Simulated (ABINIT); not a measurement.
# TaRu (P4/mmm) in ABINIT: equation of state

Aim: energy against volume of TaRu in PBE, for its equilibrium volume and stiffness.

Everything below comes from runs of ABINIT 10.8.3 (patched build). Logs are shortened: lines on timing, memory, paths and dates and some standing lists are left out, and cuts for length are marked. The log counts tension as positive stress, the text compression.

## 1. Starting point

The structure is tetragonal, space group P4/mmm (No. 123). The conventional cell has a = 3.053 Å, b = 3.053 Å, c = 3.389 Å, α = 90.00°, β = 90.00°, γ = 90.00°. Ta (site symmetry 4/mmm) has 8 Ru at 2.74 Å and 4 Ta at 3.05 Å as nearest neighbours. Ru (site symmetry 4/mmm) is surrounded by 8 Ta at 2.74 Å and 4 Ru at 3.05 Å.

## 2. Equation of state, PBE

run.abi reads:

```
ndtset 7
getwfk -1
scalecart1 3*0.9795861087
scalecart2 3*0.9864848297
scalecart3 3*0.9932883884
scalecart4 3*1.0000000000
scalecart5 3*1.0066227096
scalecart6 3*1.0131594038
scalecart7 3*1.0196128224

pp_dirpath "./"
pseudos "Ta.GGA_PBE-JTH.xml, Ru.GGA_PBE-JTH.xml"

acell 5.7693338585 5.7693338585 6.4042818364
rprim
     1.0000000000     0.0000000000     0.0000000000
     0.0000000000     1.0000000000     0.0000000000
     0.0000000000     0.0000000000     1.0000000000
ntypat 2
znucl 73 44
natom 2
typat 1 2
xred
     0.5000000000     0.5000000000     0.5000000000
     0.0000000000     0.0000000000     0.0000000000

ecut 19.0
pawecutdg 38.0

kptopt 1
ngkpt 9 9 8
nshiftk 1
shiftk 0.0 0.0 0.0

ixc 11

nband 19
occopt 3
tsmear 0.00183747

nstep 100
tolvrs 1.0e-9

iomode 3
prtwf 1
prtden 0
prteig 0
prtebands 0
enunit 1
```

Potentials or basis: JTH PAW PBE v2.0.

On the command line:

```
> abinit run.abi > log 2>&1
```

run.abo:

```text
.Version 10.8.3 of ABINIT
 DATASET    1 : space group P4/m m m (#123); Bravais tP (primitive tetrag.)
================================================================================
 Values of the parameters that define the memory need for DATASET  1.
     intxc =       0    ionmov =       0      iscf =      17    lmnmax =      18
     lnmax =       6     mgfft =      27  mpssoang =       3    mqgrid =    3001
     natom =       2  nloc_mem =       2    nspden =       1   nspinor =       1
    nsppol =       1      nsym =      16    n1xccc =       1    ntypat =       2
    occopt =       3   xclevel =       2
       mpw =         820          nfft =       15552          nkpt =          75
 PAW method is used; the additional fine FFT grid is defined by:
   mgfftf=        36    nfftf =     36864
================================================================================
================================================================================
[... 71 lines left out ...]
 DATASET    7 : space group P4/m m m (#123); Bravais tP (primitive tetrag.)
================================================================================
 Values of the parameters that define the memory need for DATASET  7.
     intxc =       0    ionmov =       0      iscf =      17    lmnmax =      18
     lnmax =       6     mgfft =      27  mpssoang =       3    mqgrid =    3001
     natom =       2  nloc_mem =       2    nspden =       1   nspinor =       1
    nsppol =       1      nsym =      16    n1xccc =       1    ntypat =       2
    occopt =       3   xclevel =       2
       mpw =         909          nfft =       15552          nkpt =          75
 PAW method is used; the additional fine FFT grid is defined by:
   mgfftf=        40    nfftf =     51840
================================================================================
================================================================================

--------------------------------------------------------------------------------
------------- Echo of variables that govern the present computation ------------
--------------------------------------------------------------------------------
 -outvars: echo values of preprocessed input variables --------
            acell      5.7693338585E+00  5.7693338585E+00  6.4042818364E+00 Bohr
              amu      1.80947900E+02  1.01070000E+02
             ecut      1.90000000E+01 Hartree
           enunit           1
           getwfk          -1
                       outvar_i_n : Printing only first  50 k-points.
              ixc          11
           jdtset        1    2    3    4    5    6    7
                       outvar_i_n : Printing only first  50 k-points.
         kptrlatt        9    0    0      0    9    0      0    0    8
          kptrlen1     5.01883642E+01
          kptrlen2     5.05418150E+01
          kptrlen3     5.08903903E+01
          kptrlen4     5.12342547E+01
          kptrlen5     5.15735643E+01
          kptrlen6     5.19084669E+01
          kptrlen7     5.22391030E+01
[... 1063 lines left out ...]
 getcut: wavevector=  0.0000  0.0000  0.0000  ngfft=  36  36  40
         ecut(hartree)=     38.000   => boxcut(ratio)=   2.21943

 getcut : COMMENT -
  Note that boxcut > 2.2 ; recall that boxcut=Gcut(box)/Gcut(sphere) = 2
  is sufficient for exact treatment of convolution.
  Such a large boxcut is a waste : you could raise ecut
  e.g. ecut=   46.795906 Hartrees makes boxcut=2

--------------------------------------------------------------------------------

-inwffil : will read wavefunctions from disk file runo_DS5_WFK.nc

================================================================================
[... 176 lines left out ...]
 getcut: wavevector=  0.0000  0.0000  0.0000  ngfft=  36  36  40
         ecut(hartree)=     38.000   => boxcut(ratio)=   2.20539

 getcut : COMMENT -
  Note that boxcut > 2.2 ; recall that boxcut=Gcut(box)/Gcut(sphere) = 2
  is sufficient for exact treatment of convolution.
  Such a large boxcut is a waste : you could raise ecut
  e.g. ecut=   46.205411 Hartrees makes boxcut=2

--------------------------------------------------------------------------------

-inwffil : will read wavefunctions from disk file runo_DS6_WFK.nc

================================================================================
[... 140 lines left out ...]
-Cartesian components of stress tensor (GPa)         [Pressure= -1.0503E+01 GPa]
- sigma(1 1)=  1.07367849E+01  sigma(3 2)=  0.00000000E+00
- sigma(2 2)=  1.07367849E+01  sigma(3 1)=  0.00000000E+00
- sigma(3 3)=  1.00356039E+01  sigma(2 1)=  0.00000000E+00

== END DATASET(S) ==============================================================
================================================================================

 -outvars: echo values of variables after computation  --------
            acell      5.7693338585E+00  5.7693338585E+00  6.4042818364E+00 Bohr
           etotal1    -1.5468108617E+02
           etotal2    -1.5468377628E+02
           etotal3    -1.5468551375E+02
           etotal4    -1.5468639817E+02
           etotal5    -1.5468650641E+02
           etotal6    -1.5468592223E+02
           etotal7    -1.5468470944E+02
            fcart1    -0.0000000000E+00 -0.0000000000E+00 -0.0000000000E+00
                      -0.0000000000E+00 -0.0000000000E+00 -0.0000000000E+00
            fcart2    -0.0000000000E+00 -0.0000000000E+00 -0.0000000000E+00
                      -0.0000000000E+00 -0.0000000000E+00 -0.0000000000E+00
            fcart3    -0.0000000000E+00 -0.0000000000E+00 -0.0000000000E+00
                      -0.0000000000E+00 -0.0000000000E+00 -0.0000000000E+00
            fcart4    -0.0000000000E+00 -0.0000000000E+00 -0.0000000000E+00
                      -0.0000000000E+00 -0.0000000000E+00 -0.0000000000E+00
            fcart5    -0.0000000000E+00 -0.0000000000E+00 -0.0000000000E+00
                      -0.0000000000E+00 -0.0000000000E+00 -0.0000000000E+00
[... 38 lines left out ...]
                       0.0000000000E+00  0.0000000000E+00  0.0000000000E+00
           xangst1     1.4953381939E+00  1.4953381939E+00  1.6599086601E+00
                       0.0000000000E+00  0.0000000000E+00  0.0000000000E+00
           xangst2     1.5058690915E+00  1.5058690915E+00  1.6715985428E+00
                       0.0000000000E+00  0.0000000000E+00  0.0000000000E+00
           xangst3     1.5162547239E+00  1.5162547239E+00  1.6831271730E+00
                       0.0000000000E+00  0.0000000000E+00  0.0000000000E+00
           xangst4     1.5264999990E+00  1.5264999990E+00  1.6944999989E+00
                       0.0000000000E+00  0.0000000000E+00  0.0000000000E+00
           xangst5     1.5366095652E+00  1.5366095652E+00  1.7057221803E+00
                       0.0000000000E+00  0.0000000000E+00  0.0000000000E+00
           xangst6     1.5465878289E+00  1.5465878289E+00  1.7167986086E+00
                       0.0000000000E+00  0.0000000000E+00  0.0000000000E+00
           xangst7     1.5564389723E+00  1.5564389723E+00  1.7277339264E+00
                       0.0000000000E+00  0.0000000000E+00  0.0000000000E+00
             xred      5.0000000000E-01  5.0000000000E-01  5.0000000000E-01
                       0.0000000000E+00  0.0000000000E+00  0.0000000000E+00
 Calculation completed.
```

Run time: 5.5 min. Hardware: 1 thread of Intel Xeon at 2.70GHz, shared host; peak memory 0.17 GiB.

What came out:

| Quantity | Value |
| --- | --- |
| Equilibrium volume | 16.00 Å³/atom |
| Bulk modulus at fixed shape and positions | 252 GPa |
| Pressure derivative of the bulk modulus | 4.2 |

Energy against volume, from the lowest point:
| volume (Å³/atom) | energy (meV/atom) |
| --- | --- |
| 14.846 | 73.75 |
| 15.162 | 37.15 |
| 15.478 | 13.51 |
| 15.794 | 1.47 |
| 16.110 | 0.00 |
| 16.426 | 7.95 |
| 16.742 | 24.45 |

Caveat: pressures at fixed basis lie under the slope of the energies; the cell was scaled at fixed shape and fractional positions, which overstates the stiffness of a crystal with free parameters, most of all of layers and chains. Spin-orbit coupling is left out, which matters for the levels of Ta.
